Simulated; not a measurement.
## TiB2: the effect of functional

The system is TiB2.

```
Ti B
1.0
     2.96736    0.00000    0.00000
    -1.48368    2.56981    0.00000
     0.00000    0.00000    3.16250
Ti B
1 2
Direct
  0.00000 0.00000 0.00000
  0.66667 0.33333 0.50000
  0.33333 0.66667 0.50000
```

The cell isn't the ideal one: volume scaled by 0.94.

Alike in all runs:

```yaml
Program: an electronic-structure code
Task: single point
Potentials_or_basis: all-electron LAPW, scalar-relativistic
Basis_error_allowed: 0.002 eV/atom
k_mesh: 10 × 10 × 8
Occupations: fermi-dirac, width 0.05 eV
Spin: no spin polarisation
```

```tsv
functional	cutoff	pressure (GPa)
LDA	297 eV (chosen from the basis error)	5.4
PBEsol	294 eV (chosen from the basis error)	?
r2SCAN	294 eV (chosen from the basis error)	16.8
```

Q: What does the run with functional PBEsol give?

A: Pressure 12.2 GPa.

Time and hardware: 3 timed runs behind this (inputs of 3 atoms) took 3.2 to 4.9 s of wall time each, on 2 threads of Intel Xeon Platinum 8375C (Ice Lake). The hosts were shared, so the times are rough. The program was a development build.
